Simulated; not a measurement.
# CuO (Cccm): notebook

Aim: see how the results for CuO move with the level of theory and the settings. Levels: PBE, PBEsol. Tasks: density of states, electric field gradients, phonons.

Everything below comes from runs of the program. Logs are shortened: lines on timing, memory, paths and dates and some standing lists are left out, and cuts for length are marked.

### 1 The crystal as given

It takes space group Cccm (No. 66, orthorhombic). The conventional cell has a = 3.982 Å, b = 4.307 Å, c = 5.156 Å, α = 90.00°, β = 90.00°, γ = 90.00°. Cu (site symmetry 2/m) is surrounded by 4 O at 1.95 Å. Around O (site symmetry 222) lie 4 Cu at 1.95 Å.

Measurements of this composition are mostly on another form, of space group No. 15.

### 2 Density of states, PBE

input.yaml

```yaml
crystal:
  lattice:
    - [1.990968, -2.15355, 0.0]
    - [1.990968, 2.15355, 0.0]
    - [0.0, 0.0, 5.155928]
  atoms:
    - { symbol: Cu, position: [0.5, 0.0, 0.0] }
    - { symbol: Cu, position: [0.0, 0.5, 0.5] }
    - { symbol: O, position: [0.5, 0.5, 0.25] }
    - { symbol: O, position: [0.5, 0.5, 0.75] }
kpoints:
  mp_grid: { grid: [9, 9, 5] }
scf:
  occupations: { method: fermi_dirac, width: 0.05 }
hamiltonian:
  xc: pbe
  pseudopotentials: { kind: all_electron, datasets: crystal }
output:
  forces: true
  stress: true
  eigenvalues: true
  dos: { projected: false, de: 0.1, e_range: [-20, 8] }
  elf: true
  volumetric_format: npy
```

Potentials or basis: all-electron PAW datasets made for the crystal.

Launch:

```
dft run input.yaml --threads 2 --pin off --max-ram 6144MiB --backend cpu --events-out ev --progress --plain --runs-dir out
```

Log:

```text
Warning: RAYON_NUM_THREADS=2 ignored (pool sized by the plan → 2); use --threads N
hamiltonian.pseudopotentials.datasets: crystal makes datasets for this crystal and solves the spheres of its atoms anew in each pass: cutoff 480.0 eV, the density's 1920.0 eV; for an error of 0.50 meV an atom under PBE, 2.0 meV for the cell; an energy difference from a run of another recipe may be off by several times the error for the cell, under r2SCAN by more, where some 0.1 meV an atom stays at smaller errors; O in spheres of 0.894 Å, 6 of its electrons in bands; Cu in spheres of 1.053 Å, 11 of its electrons in bands, 8 on its site; only band paths and densities of states list, in semicore columns, the levels of the semicore shells that are solved separately: 3s of Cu, 3p of Cu
Engine: dft, x86_64-unknown-linux-gnu
Pseudopotentials: kind: all_electron
Pseudopotential: Cu, paw, valence charge 19, recommended cutoff 480 eV (normal), crystal/all_electron/pbe/scalar/gaussian/Cu, Koelling and Harmon's equation, gaussian nucleus
Pseudopotential: O, paw, valence charge 6, recommended cutoff 480 eV (normal), crystal/all_electron/pbe/scalar/gaussian/O, Koelling and Harmon's equation, gaussian nucleus
Functional definition: PBE
  parameter kappa = 0.804
  parameter beta = 0.06672455060314922
  exchange = pbe_x(kappa = kappa, mu = beta*pi^2/3)
  correlation = pbe_c(beta = beta)
Crystal: 4 atoms, lattice volume = 44.214 Å³
Basis set: ecut = 480 eV, 1055 PW (Γ), exchange–correlation on 48×48×80 points (8 copies of the dense FFT grid, shifted against one another)
Bands: 21, of which v1, the nominal top of the filled ones, is band 17 counted from 1 (16 counted from 0)
Symmetry: 8 space group operations
Space group: Cccm (ITA 66), of the structure as read, at distance tolerance 3.5e-5 Å
k-points: 75 of 405
Non-local potential: Cu, projectors of the file, l = 0: 1, l = 1: 1, l = 2: 2
Non-local potential: O, projectors of the file, l = 0: 1, l = 1: 2
PAW form: soft (Blöchl's): semilocal exchange-correlation on the pseudo side does not see the compensation charge
PAW one-centre angular grid: Cu, 590 points (default); XC on its mesh's 1837 points in the sphere
PAW one-centre angular grid: O, 110 points (default); XC on its mesh's 1907 points in the sphere
Initial density: superposition of atomic densities (neutral atoms: chi_scale 0, normalization atom)
Initial wavefunctions: pseudopotential atomic-orbital guess
Functional: x = pbe(κ = 0.804, μ = 0.2195149727645171), c = pbe(β = 0.06672455060314922)
iter 1 solved again at ethr=8.80e-2 eV; its pass at ethr=1.00e-1 eV (dr2=2.99e1 eV) is discarded
SCF iter   1: F=—  HF=-94168.868468 eV  |F-HF|=—  |Δ(HF+E_count)|=         —  Δρ=2.74e-1  dr2=3.04e1  ethr=8.80e-2  ⟨swp⟩=2.0  Hψ=7825  notcnv=0
preconditioner: auto → Kerker (q_TF=auto, 2.611 Å⁻¹)  [metal: Δε(μ)=0.008 eV  Ē_g=9.749 eV  σ=0.050 eV  W_gap=0.04  n_scr=16 (ndim 8)  ℏωp=32.6 eV  f_vac=0.000  D(μ)=5.95/eV (n_scr^D=88)]
SCF iter   2: F=—  HF=-94164.794881 eV  |F-HF|=—  |Δ(HF+E_count)|=    4.07e0  Δρ=1.35e-1  dr2=4.08e0  ethr=8.80e-2  ⟨swp⟩=3.1  Hψ=4148  notcnv=1
SCF iter   3: F=—  HF=-94162.954930 eV  |F-HF|=—  |Δ(HF+E_count)|=    1.84e0  Δρ=4.75e-2  dr2=1.10e0  ethr=1.20e-2  ⟨swp⟩=3.1  Hψ=4021  notcnv=0  defer=4
iter 4 solved again at ethr=3.21e-4 eV; its pass at ethr=3.23e-3 eV (dr2=1.09e-1 eV) is discarded
SCF iter   4: F=—  HF=-94162.706938 eV  |F-HF|=—  |Δ(HF+E_count)|=   2.48e-1  Δρ=2.28e-2  dr2=1.07e-1  ethr=3.21e-4  ⟨swp⟩=2.3  Hψ=7098  notcnv=0  defer=20
SCF iter   5: F=—  HF=-94162.697802 eV  |F-HF|=—  |Δ(HF+E_count)|=   9.14e-3  Δρ=1.28e-2  dr2=4.01e-2  ethr=3.14e-4  ⟨swp⟩=2.2  Hψ=3166  notcnv=0  defer=7
SCF iter   6: F=—  HF=-94162.693541 eV  |F-HF|=—  |Δ(HF+E_count)|=   4.26e-3  Δρ=1.84e-3  dr2=1.80e-3  ethr=1.18e-4  ⟨swp⟩=2.3  Hψ=3170  notcnv=0  defer=17
SCF iter   7: F=—  HF=-94162.695159 eV  |F-HF|=—  |Δ(HF+E_count)|=   1.62e-3  Δρ=1.45e-3  dr2=7.37e-4  ethr=5.29e-6  ⟨swp⟩=3.1  Hψ=4193  notcnv=0  defer=7
SCF iter   8: F=—  HF=-94162.695112 eV  |F-HF|=—  |Δ(HF+E_count)|=   4.71e-5  Δρ=5.09e-4  dr2=8.49e-5  ethr=2.17e-6  ⟨swp⟩=2.1  Hψ=2923  notcnv=0  defer=9
SCF iter   9: F=—  HF=-94162.695118 eV  |F-HF|=—  |Δ(HF+E_count)|=   5.71e-6  Δρ=6.17e-5  dr2=1.83e-6  ethr=2.50e-7  ⟨swp⟩=3.1  Hψ=3389  notcnv=0  defer=2
SCF iter  10: F=—  HF=-94162.695118 eV  |F-HF|=—  |Δ(HF+E_count)|=   1.68e-7  Δρ=2.39e-5  dr2=1.94e-7  ethr=5.37e-9  ⟨swp⟩=3.0  Hψ=3527  notcnv=0  defer=1
SCF iter  11: F=-94162.695118 eV  HF=-94162.695118 eV  |F-HF|=2.76e-9  |Δ(HF+E_count)|=   1.02e-8  Δρ=4.57e-6  dr2=9.40e-9  ethr=5.71e-10  ⟨swp⟩=3.0  Hψ=3118  notcnv=0  defer=1
SCF 1 converged in 11 iterations: F = -94162.695119 eV  dr2 = 9.40e-9
  Residual-converged pass: ⟨swp⟩=3.0  Hψ=3881  notcnv=0  max |occ|·‖R‖ = 6.5e-6 eV (tolerance 6.7e-6 eV)  dr2=9.75e-9  dr2_onsite=4.71e-9  max |Δocc| = 1.2e-9
SCF converged after 11 iterations
Free energy (F): -94162.695119 eV
Harris-Foulkes:  -94162.695119 eV  (|F-HF|=2.76e-9)
Internal energy: -94162.675593 eV  (E = F + TS)
E sigma→0 (E₀):  -94162.685356 eV
Entropy (-TS):   -0.019526 eV (-4.881 meV/atom)
Past the cutoff: the bands carry plane waves up to 1.75 times it, of which those up to 1.5 times it add -0.000177 eV an atom, each by itself; the spheres take 0.000155 eV an atom off the energy for waves past 1.75 times it
By the cutoff:   a pressure is off by up to 0.007 GPa (1.2 times the spheres' own share and the shells' term, over an atom's volume, and 0.004 GPa: a bound that held against runs at twice the plane waves)
Past the cutoffs: a stress includes 0.0033 GPa for waves and charges beyond them, in addition to the slope of what the spheres take
In the spheres:  the bands' charges fall short by 2.1e-6 e at most (sound up to 1e-3), those of shells solved beside the bands by 2.0e-7 e (sound up to 5e-4)
Fermi energy:    10.837605 eV
--- Per-component energies (eV) ---
  E_band       = 190.501853
  E_kinetic    = 656.395903
  E_local      = -7980.005223  (includes V_loc(G=0)·N_el)
  E_nonlocal   = 347.728315
  E_hartree    = 3834.341520
  E_xc         = -258.739335
  E_vxc        = -314.025943  (∫ρ·V_xc dr)
  E_paw        = -97279.025175  (= ΣΔE_a)
  E_vpaw       = -13193.804474  (= ΣTr[D̂ρ^β])
  E_ewald      = -6488.903815
  E_smearing   = -0.019526  (= −TS)
  E_closure    = 13005.532216  (closes the sum)
  Σ components = -94162.695119   (vs F -94162.695119, Δ=0.00e0)
  The terms above E_closure are by the made datasets' own strengths, without shells solved beside the bands.
--- Forces (eV/Å), atoms counted from 1 ---
  atom   1  Cu    -0.00000000     0.00000000     0.00000000
  atom   2  Cu    -0.00000000     0.00000000     0.00000000
  atom   3  O      0.00000000     0.00000000    -0.00000000
  atom   4  O      0.00000000    -0.00000000     0.00000000
  max |Σ_I F_I| component: 6.31e-30 eV/Å
--- Stress (GPa, compression-positive) ---
        2.113266      -0.000000       0.000000
       -0.000000       1.003529       0.000000
        0.000000       0.000000       1.173498
  P = ⅓ Tr σ = 1.4301 GPa (14.301 kbar)
  It holds what live shells' own plane waves past their cutoff add
--- Band table (eV; the first three rows and the last of 75) ---
  k-point 0: bands = ["-8.9852", "-7.6802", "2.7028", "5.3422", "5.5033", "7.1210", "7.3795", "7.3910", "7.5568", "7.8547", "8.3173", "8.4275", "8.4764", "8.4917", "8.5511", "8.9526", "11.4315", "11.6175", "12.2342"]
  k-point 1: bands = ["-8.8803", "-7.8307", "3.0890", "5.3689", "5.5024", "6.9357", "7.2070", "7.2073", "7.3097", "7.5559", "8.4326", "8.4889", "8.5427", "8.7168", "8.7918", "8.8594", "11.2770", "11.4442", "12.7532"]
  k-point 2: bands = ["-8.5899", "-8.1926", "4.1309", "5.4313", "5.4846", "5.5555", "6.9991", "7.0038", "7.3983", "7.5194", "8.5033", "8.5156", "8.5225", "8.6632", "9.1808", "9.2312", "10.9960", "11.0794", "13.7719"]
  k-point 74: bands = ["-7.7328", "-7.5812", "4.5887", "4.9600", "5.0314", "5.4069", "5.5025", "5.7036", "7.8666", "8.1047", "8.5043", "8.5317", "8.8252", "8.8347", "9.3881", "9.4297", "10.0327", "10.7805", "14.3931"]
```

It took 38 s on 2 threads of Intel Xeon at 2.50GHz (Skylake/Cascade Lake), shared host; peak memory 0.8 GiB.

Results:

- Free energy: -94162.6951 eV
- Pressure: 1.4 GPa
- Band gap on the k mesh: none (metal or under the smearing width)

States per cell in windows of 0.5 eV (zero at the Fermi level; states under -8 eV left out):
```csv
from (eV),total
-8.0,0.16
-7.5,0.47
-7.0,1.52
-6.5,1.40
-6.0,2.29
-5.5,2.47
-5.0,1.16
-4.5,1.42
-4.0,1.00
-3.5,1.45
-3.0,4.64
-2.5,6.26
-2.0,3.44
-1.5,0.47
-1.0,0.77
-0.5,1.14
0.0,1.46
0.5,0.48
1.0,0.00
1.5,0.02
2.0,0.06
2.5,0.14
3.0,0.26
3.5,0.63
4.0,0.91
4.5,0.32
5.0,1.24
5.5,0.34
6.0,0.07
6.5,0.01
```

Caveat: the program warned that the printed levels may be off, so bands, gaps and densities of states are rough; the run has no spin polarisation; semilocal functionals often make such compounds metallic where correlation or magnetic order opens a gap, which also shifts bond lengths; the density of states is complete only up to the lowest level of the last band computed. With open d or f shells a metallic result of PBE can be an artefact of self-interaction; +U or a hybrid may open a gap.

### 3 Electric field gradients, PBE

input.yaml: that of step 2 with these lines changed.

```diff
@@ -21,4 +21,2 @@
   eigenvalues: true
-  dos: { projected: false, de: 0.1, e_range: [-20, 8] }
-  elf: true
-  volumetric_format: npy
+  efg: {}
```

Potentials or basis: all-electron PAW datasets made for the crystal.

Launch:

```
dft run input.yaml --threads 2 --pin off --max-ram 6144MiB --backend cpu --events-out ev --progress --plain --runs-dir out
```

Log:

```text
Warning: RAYON_NUM_THREADS=2 ignored (pool sized by the plan → 2); use --threads N
hamiltonian.pseudopotentials.datasets: crystal makes datasets for this crystal and solves the spheres of its atoms anew in each pass: cutoff 480.0 eV, the density's 1920.0 eV; for an error of 0.50 meV an atom under PBE, 2.0 meV for the cell; an energy difference from a run of another recipe may be off by several times the error for the cell, under r2SCAN by more, where some 0.1 meV an atom stays at smaller errors; O in spheres of 0.894 Å, 6 of its electrons in bands; Cu in spheres of 1.053 Å, 11 of its electrons in bands, 8 on its site; only band paths and densities of states list, in semicore columns, the levels of the semicore shells that are solved separately: 3s of Cu, 3p of Cu
[... 4 set-up lines as earlier in the session ...]
[... 78 lines left out ...]
            electrostatic potential = -3755.834531 V   contact ρ = 147625.347734 e/Å³
  atom   3  O  V_zz =    -0.774987   η = 0.2900   by run symmetry: allowed
            electrostatic potential = -624.003749 V   contact ρ = 2160.298034 e/Å³
  atom   4  O  V_zz =    -0.774987   η = 0.2900   by run symmetry: allowed
            electrostatic potential = -624.003749 V   contact ρ = 2160.298034 e/Å³
--- Band table (eV; the first three rows and the last of 75) ---
  k-point 0: bands = ["-8.9852", "-7.6802", "2.7028", "5.3422", "5.5033", "7.1210", "7.3795", "7.3910", "7.5568", "7.8547", "8.3173", "8.4275", "8.4764", "8.4917", "8.5511", "8.9526", "11.4315", "11.6175", "12.2342"]
  k-point 1: bands = ["-8.8803", "-7.8307", "3.0890", "5.3689", "5.5024", "6.9357", "7.2070", "7.2073", "7.3097", "7.5559", "8.4326", "8.4889", "8.5427", "8.7168", "8.7918", "8.8594", "11.2770", "11.4442", "12.7532"]
  k-point 2: bands = ["-8.5899", "-8.1926", "4.1309", "5.4313", "5.4846", "5.5555", "6.9991", "7.0038", "7.3983", "7.5194", "8.5033", "8.5156", "8.5225", "8.6632", "9.1808", "9.2312", "10.9960", "11.0794", "13.7719"]
  k-point 74: bands = ["-7.7328", "-7.5812", "4.5887", "4.9600", "5.0314", "5.4069", "5.5025", "5.7036", "7.8666", "8.1047", "8.5043", "8.5317", "8.8252", "8.8347", "9.3881", "9.4297", "10.0327", "10.7805", "14.3931"]
```

Wall time 32 s (2 threads of Intel Xeon at 2.50GHz (Skylake/Cascade Lake), shared host); peak memory 0.8 GiB.

Results:

| Quantity | Value |
| --- | --- |
| Free energy | -94162.6951 eV |
| Pressure | 1.4 GPa |
| Band gap on the k mesh | none (metal or under the smearing width) |

Caveat: the run has no spin polarisation; semilocal functionals often make such compounds metallic where correlation or magnetic order opens a gap, which also shifts bond lengths. With open d or f shells a metallic result of PBE can be an artefact of self-interaction; +U or a hybrid may open a gap.

(Part 1 of 2 ends here.)
